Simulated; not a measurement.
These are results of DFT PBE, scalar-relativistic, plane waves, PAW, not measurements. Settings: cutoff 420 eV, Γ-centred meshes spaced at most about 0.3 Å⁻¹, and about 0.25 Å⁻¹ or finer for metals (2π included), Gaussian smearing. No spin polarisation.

Each guess is relaxed in cell and atoms at zero pressure, on a coarse mesh first where it starts far from rest and then on a converged one. The steps can't lower the symmetry of the start, but it can rise. Energies are static (0 K, no zero-point motion).

This guess for In₂Se₃ isn't its lowest structure:

```cif
data_structure
_symmetry_space_group_name_H-M 'P 1'
_symmetry_Int_Tables_number 1
_cell_length_a 4.6777
_cell_length_b 4.6777
_cell_length_c 7.2381
_cell_angle_alpha 90.000
_cell_angle_beta 90.000
_cell_angle_gamma 120.818
_cell_volume 136.02
loop_
_atom_site_label
_atom_site_type_symbol
_atom_site_fract_x
_atom_site_fract_y
_atom_site_fract_z
_atom_site_occupancy
In1 In 0.00000 0.00000 0.00000 1
In2 In 0.00000 0.00000 0.50000 1
Se1 Se 0.50000 0.50000 0.50000 1
Se2 Se 0.25411 0.74589 0.50000 1
Se3 Se 0.74589 0.25411 0.50000 1
```

Question: Where does the relaxation end?

Answer: Cmmm at 27.2 Å³/atom → Cmmm at 36.7 Å³/atom. Conventional cell: a = 5.543 Å, b = 10.992 Å, c = 6.018 Å. In on its first site is surrounded by 2 In at 3.01 Å; In on its second site is surrounded by 4 Se at 2.75–2.77 Å and 2 In at 3.01 Å; around Se on a site of symmetry mmm lie 2 Se at 2.74 Å and 2 In at 2.77 Å; around Se on a site of symmetry m2m lie 3 Se at 2.74–2.77 Å and 1 In at 2.75 Å.

Space group Cmmm (No. 65). a = 5.543 Å, b = 10.992 Å, c = 6.018 Å, α = 90.00°, β = 90.00°, γ = 90.00°
```json
{"atom": "In", "site": "2a", "symmetry": "mmm", "x": "0.0000", "y": "0.0000", "z": "0.0000"}
{"atom": "In", "site": "2d", "symmetry": "mmm", "x": "0.0000", "y": "0.0000", "z": "0.5000"}
{"atom": "Se", "site": "2c", "symmetry": "mmm", "x": "0.5000", "y": "0.0000", "z": "0.5000"}
{"atom": "Se", "site": "4j", "symmetry": "m2m", "x": "0.0000", "y": "0.7496", "z": "0.5000"}
```

Question: How far does this end lie above the lowest form of In₂Se₃ relaxed in the same way, and what is that form?

Answer: It lies 0.61 eV/atom above the lowest of the 8 forms computed, a structure that the Crystallography Open Database (COD) lists. Space group P6_1 (No. 169), hexagonal, a = 7.349 Å, c = 19.944 Å. In on its first site is surrounded by 4 Se at 2.60–2.67 Å; In on its second site has 3 Se at 2.65–2.70 Å and 2 Se at 2.88–2.94 Å; Se on its first site is surrounded by 3 In at 2.65–2.70 Å; around Se on its second site lie 2 In at 2.60–2.65 Å and 1 In at 2.94 Å; 1 more site not described. That form has 31.1 Å³/atom and a gap of 1.07 eV on its mesh; the guess's end has none. Counting Se atoms around In (those within 1.25 times the shortest such distance or 1.15 times the sum of covalent radii, 1.27 where that leaves under three; a plus sign parts nearer from farther groups; the shortest distance is added where it exceeds 1.18 times the sum of covalent radii; a slash parts the counts of unlike sites), the guess's end has In 4/8+8 from 4.1 Å and the lowest form has In 4/5.

Kohn–Sham gaps at this level usually fall short of measured ones. Some types were kept out of the candidates beforehand, so the set may lack a known form.

The relaxation ends in a poor bonding arrangement, not a competitive polymorph. One indium has only indium as near neighbours, while selenium lies in flat sheets with Se–Se contacts of 2.74 Å, well beyond a normal single bond. Indium's electrons are thus incompletely transferred to selenium, and weak homoatomic contacts replace strong polar In–Se bonds. In the P6_1 form, the sites described have only In–Se neighbours, as expected for In(III) and selenide with filled Se 4p states, which accounts for its gap and probably for most of the 0.61 eV/atom difference. The guess's end is also the less dense of the two, so moderate compression would not favour it.

P6_1 is the known γ form, whereas layered α-In₂Se₃ is usually regarded as stable at ambient conditions. If a layered form was among the candidates, PBE's lack of long-range dispersion may have placed it too high. Whether the Cmmm end is a local minimum or a saddle point remains open without its phonons.
